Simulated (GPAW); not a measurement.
Runs of GPAW 26.7.0 on BaBrF. Symmetry: P4/nmm, No. 129, tetragonal system. The conventional cell has a = 4.508 Å, b = 4.508 Å, c = 7.441 Å, α = 90.00°, β = 90.00°, γ = 90.00°. Around Ba (site symmetry 4mm) lie 4 F at 2.67 Å. Br (site symmetry 4mm) is surrounded by 5 Ba at 3.40 to 3.41 Å and 4 F at 3.45 Å and 4 Br at 3.89 Å. F (site symmetry -4m2) has 4 Ba at 2.67 Å as nearest neighbours. 

| task | level | potentials or basis | cell | k mesh | band path | band points | ranks | gap on the mesh (eV) | pressure (GPa) | V0 of scaled cells (Å³/atom) | B0 (GPa) | largest force (eV/Å) |
| --- | --- | --- | --- | --- | --- | --- | --- | --- | --- | --- | --- | --- |
| band structure | r2SCAN | GPAW PAW data sets (gpaw-data 1.2.1), pw | as given | 4 × 4 × 3 | GXMGZRAZ,XR,MA | 60 | - | 5.40 | (b) | - | - | 0.06 |
| equation of state | PBE | GPAW PAW data sets (gpaw-data 1.2.1), pw | as given | 4 × 4 × 3 | - | - | - | - | - | 26.39 | 39 | - |
| equation of state | PBEsol | PAW data sets generated in the run's folder for this functional, pw | as given | 6 × 6 × 4 | - | - | 4 | - | - | (a) | 46 | - |
| single point | PBEsol | PAW data sets generated in the run's folder for this functional, pw | atoms moved at random, drawn with an rms of 0.05 Å | 6 × 6 × 4 | - | - | 4 | 4.71 | -1.1 | - | - | 0.28 |

Alike in all rows: no spin polarisation; cutoff (eV) 800; smearing fermi-dirac 0.05 eV.

Question: Estimate the missing entries.

Answer: (a) 24.80; (b) 0.5.

Caveats: spin-orbit coupling is left out, which moves the levels of the heavy elements (some runs); the cell was scaled at fixed shape and fractional positions, which overstates the stiffness of a crystal with free parameters, most of all of layers and chains (some runs); the PAW data sets were made with another functional, which shifts forces and pressure a little (some runs).

A k mesh can miss the band edges, and the runs leave out spin-orbit coupling on Ba, Br.

Wall times with 6 atoms in the input: PBEsol single point, 2.5 min on 4 MPI ranks; PBEsol equation of state, 3.8 min on 4 MPI ranks; PBE equation of state, 14 min on one thread; r2SCAN band structure, 17 min on one thread. They ran on various Arm Neoverse and Intel Xeon processors. The times give a sense of scale, and aren't a controlled comparison. The hosts were shared with other jobs.
